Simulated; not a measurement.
## WO₃: ¹⁷O NMR of the central transition

Cell: a computed structure from the Materials Project (it need not be an observed phase), taken as it stands.

Space group P6/mmm (No. 191); a = 7.4029, c = 3.8064 Å, γ = 120.00°.

| site | Wyckoff | site symmetry | x | y | z |
| --- | --- | --- | --- | --- | --- |
| W | 3f | mmm | 0.5000 | 0.5000 | 0.0000 |
| O4 | 6l | mm2 | 0.2142 | 0.4285 | 0.0000 |
| O8 | 3g | mmm | 0.0000 | 0.5000 | 0.5000 |

One atom of each set is listed.

Method: Kohn–Sham DFT, r2SCAN, plane waves and PAW, scalar-relativistic, 500 eV cutoff, Γ-centred 3×3×6 k-points, Fermi–Dirac smearing 0.02 eV.

¹⁷O has I = 5/2 and Q = -25.58 mb (Pyykkö 2018); at 11.7 T its Larmor frequency is ν₀ = 67.6 MHz. Only the quadrupole interaction is simulated: positions count from each site's isotropic chemical shift, and J coupling is left out, as are shift anisotropy and dipolar coupling, which fast spinning averages.

Question: What does the ¹⁷O spectrum (fast magic-angle spinning) show for each site?

Answer: 

```csv
site,first shell,C_Q (MHz),η,P_Q (MHz),δ_QIS (ppm),breadth (kHz)
O4,"2 W at 1.91 Å, angle 152°",-1.85,0.39,1.89,-4.70,0.735
O8,"2 W at 1.90 Å, angle 180°",-2.09,0.14,2.10,-5.79,0.873
```

δ_QIS = −(ν_Q²/30ν₀²)[I(I+1) − 3/4](1 + η²/3) × 10⁶ ppm with ν_Q = 3|C_Q|/[2I(2I−1)]; it falls as 1/B₀² in ppm, and the breadth as 1/B₀ in kHz.

At O4 V_zz runs parallel to the line that joins its two neighbours (within 1°). At O8 V_zz points along the line of its two bonds (within 1°).

Without spin–orbit coupling the gradients at and beside W can be off by some per cent, at some sites by more.

Run time: the run behind this (12 atoms in its input) needed 24 s of wall time on one thread of Intel Xeon Platinum 8375C (Ice Lake). The command was `dft run input.yaml --threads 1 --pin off --max-ram 2560MiB --backend cpu --events-out ev --progress --plain --runs-dir out`. The host was shared with other jobs. The program was a development build.
